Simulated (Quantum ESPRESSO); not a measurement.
Set up this calculation in Quantum ESPRESSO 7.5, as the native input.

* Task: single point
* Functional: PBE
* Potentials or basis: SSSP 1.3 efficiency PBE
* Cutoff: 748 eV
* Density cutoff: 5987 eV
* k mesh: 10 × 10 × 10
* Occupations: fermi-dirac, width 0.05 eV
* Spin: no spin polarisation
* Mixing beta: 0.5
* Most SCF iterations: 120
* SCF threshold: 4e-10 Ry

Crystal: NbC (Niobocarbide).

```xyz
2
Lattice="0.0000 2.2346 2.2346 2.2346 0.0000 2.2346 2.2346 2.2346 0.0000" Properties=species:S:1:pos:R:3 pbc="T T T"
Nb    0.0181    0.0078   -0.0088
C     2.2442    2.2279    2.2918
```

The cell isn't the ideal one: atoms moved at random, drawn with an rms of 0.05 Å.

The input as run:

pw.in

```
&CONTROL
  calculation = 'scf'
  prefix = 'pwscf'
  outdir = './tmp'
  pseudo_dir = './pseudo'
  tprnfor = .true.
  tstress = .true.
  disk_io = 'nowf'
/
&SYSTEM
  ibrav = 0
  nat = 2
  ntyp = 2
  ecutwfc = 55
  ecutrho = 440
  nbnd = 15
  occupations = 'smearing'
  smearing = 'fd'
  degauss = 0.00367493
/
&ELECTRONS
  conv_thr = 4d-10
  electron_maxstep = 120
  mixing_beta = 0.5
/
ATOMIC_SPECIES
Nb    92.9064 Nb.pbe-spn-kjpaw_psl.0.3.0.UPF
C     12.0110 C.pbe-n-kjpaw_psl.1.0.0.UPF
CELL_PARAMETERS angstrom
   0.0000000000    2.2345500000    2.2345500000
   2.2345500000    0.0000000000    2.2345500000
   2.2345500000    2.2345500000    0.0000000000
ATOMIC_POSITIONS crystal
Nb    -0.0042610000    0.0003310000    0.0077600000
C      0.5091750000    0.5164590000    0.4878700000
K_POINTS automatic
10 10 10 0 0 0
```

Potentials or basis: SSSP 1.3 efficiency PBE.

Command:

```console
$ OMP_NUM_THREADS=1 pw.x -in pw.in > pw.out
```

It gave:

- Pressure: 4.0 GPa
- Largest force: 0.773 eV/Å
- Band gap on the k mesh: none (metal or under the smearing width)

Wall time 2.3 min on 1 thread of AMD EPYC 7R43 64-Core Processor (Zen 3), on a shared host, peak memory 0.25 GiB.
